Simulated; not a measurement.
**Response of LaHg to small distortions**

```yaml
crystal:
  lattice:
    - [3.83700, 0.00000, 0.00000]
    - [0.00000, 3.83700, 0.00000]
    - [0.00000, 0.00000, 3.83700]
  atoms:
    - { symbol: La, position: [0.50000, 0.50000, 0.50000] }
    - { symbol: Hg, position: [0.00000, 0.00000, 0.00000] }
```

Atom numbers follow the list: La1, Hg2.

The cell is COD entry 1523850, as deposited and not checked against the literature; nothing was relaxed.

No spin–orbit coupling, which matters for the heavy atoms here.

Computed with an electronic-structure code, DFT, PBE, all-electron PAW with datasets made for the crystal, scalar-relativistic.

Numerical set-up: a Γ-centred 11×11×11 k mesh, Fermi–Dirac smearing of 0.08 eV, cutoff 260 eV (chosen by the program for this cell), no spin polarisation.

The unchanged cell is at 3.54 GPa, so energy changes include a term −P ΔV where the volume moves.

In a metal, stresses and small energies carry noise from the k mesh.

x, y and z are the Cartesian axes of the cell as listed; fractional coordinates follow a strain, and an engineering shear is twice the off-diagonal strain component.

(1) One change gave: energy change +2 meV/atom; stress change (xx, yy, zz, yz, xz, xy) 0.03, 0.03, 0.03, -0.40, -0.40, -0.40 GPa, compression positive. Which change was it?
A. x and y strained by -1.5 %, z held
B. atom 1 (La) moved by (0.0000, 0.0000, 0.0500) Å
C. equal xy, yz and zx engineering shear strains of +1.5 %

## Answers

(1) C. For x and y strained by -1.5 %, z held: energy change +24 meV/atom; stress change (xx, yy, zz, yz, xz, xy) 2.15, 2.15, 1.93, 0.00, 0.00, 0.00 GPa, compression positive. For atom 1 (La) moved by (0.0000, 0.0000, 0.0500) Å: energy change +1 meV/atom; stress change (xx, yy, zz, yz, xz, xy) 0.04, 0.04, 0.02, 0.00, 0.00, 0.00 GPa, compression positive; change of the force on La1 (0.000, 0.000, -0.110) eV/Å.

Cost: 4 timed runs behind this (inputs of 2 atoms) took 12 to 55 s of wall time each, on one thread of Arm Neoverse V1 or Intel Xeon 6975P-C (Granite Rapids). Launch command: `dft run input.yaml --threads 1 --pin off --max-ram 2048MiB --backend cpu --events-out ev --progress --plain --runs-dir out`. The hosts were shared, so the times are rough. The program was a development build.
